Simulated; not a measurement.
# Bands of CaPd2

```
Ca Pd
1.0
    -1.92836    1.92836    4.54691
     1.92836   -1.92836    4.54691
     1.92836    1.92836   -4.54691
Ca Pd
1 2
Direct
  0.00000 0.00000 0.00000
  0.75000 0.25000 0.50000
  0.25000 0.75000 0.50000
```

Atom numbers follow the list: Ca1, Pd2, Pd3.

The cell is the one relaxed in the Materials Project (mp-1063133), not relaxed further here; entries there can be hypothetical.

Spin polarisation is left out, and whether a magnetic state lies lower isn't shown here.

The calculation used an electronic-structure code, DFT, LDA, all-electron LAPW, scalar-relativistic.

The runs use a Γ-centred 12×12×12 k mesh, Fermi–Dirac smearing of 0.08 eV, basis error target 1 meV/atom, no spin polarisation.

Points in fractions of the reciprocal vectors of this cell: Γ (0, 0, 0), X (0, 0, 0.5), P (0.25, 0.25, 0.25), N (0, 0.5, 0), M (0.5, 0.5, -0.5), S (0.295, 0.705, -0.295), S0 (-0.295, 0.295, 0.295). The path joins them by straight lines in the order Γ–X–P–N–Γ–M–S–S0–Γ; legs that retrace an earlier one aren't tabulated. Energies are in eV from the Fermi level.

(1) List the levels at X between -8 and 5 eV.

(2) List the levels at N between -8 and 5 eV.

(3) List the levels at M between -8 and 5 eV.

(4) What is the band gap?

Answers

(1) -3.48, -3.44, -3.41, -2.97, -1.96, -1.87, -1.43, -1.38, -0.81, -0.75, 0.03, 1.85, 2.71, 2.96, 3.09, 3.40, 3.66.

(2) -2.94, -2.61, -2.37, -2.36, -2.27, -2.24, -2.18, -2.01, -1.87, -1.78, -0.99, -0.62, 1.80, 3.77, 4.07, 4.50.

(3) -4.42, -4.02, -3.82, -2.81 (×2), -1.94, -1.91, -1.75, -0.95 (×2), -0.14, 0.76, 3.35, 4.25, 4.95.

(4) none: bands cross the Fermi level, a metal.

The run behind this (3 atoms in its input) needed 2 min of wall time on one thread (processor not recorded). The command was `dft run input.yaml --threads 1 --pin off --max-ram 4096MiB --backend cpu --events-out ev --progress --plain --runs-dir out`. The program was a development build.
